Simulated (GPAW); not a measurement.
Mn3AgN:

```
Ag Mn N
1.0
     4.01950    0.00000    0.00000
     0.00000    4.01950    0.00000
     0.00000    0.00000    4.01950
Ag Mn N
1 3 1
Direct
  0.00000 0.00000 0.00000
  0.50000 0.50000 0.00000
  0.50000 0.00000 0.50000
  0.00000 0.50000 0.50000
  0.50000 0.50000 0.50000
```

Program: GPAW 26.7.0. Alike in all runs: task band structure; spin collinear, ferromagnetic start; cell as given; k mesh 5 × 5 × 5; cutoff (eV) 800; smearing fermi-dirac 0.05 eV.

Order these runs on this cell by their pressure, lowest first.
A. level PBEsol; potentials or basis PAW data sets generated in the run's folder for this functional, pw
B. level LDA; potentials or basis the program's PAW data sets (release 1.2.1) made for this functional, pw
C. level RPBE; potentials or basis the program's PAW data sets (release 1.2.1) made for this functional, pw

B (-17.9 GPa), A (-10.0 GPa), C (3.7 GPa).

Caveats: only a ferromagnetic start was run, and an antiferromagnetic order may lie lower in energy.

Runs at the PBE level aren't shown here.

Wall times with 5 atoms in the input: LDA band structure, 10 min; RPBE band structure, 11 min; PBEsol band structure, 11 min. They ran on one thread of Arm Neoverse V1. Each time covers all that its run computed. The hosts were shared with other jobs.
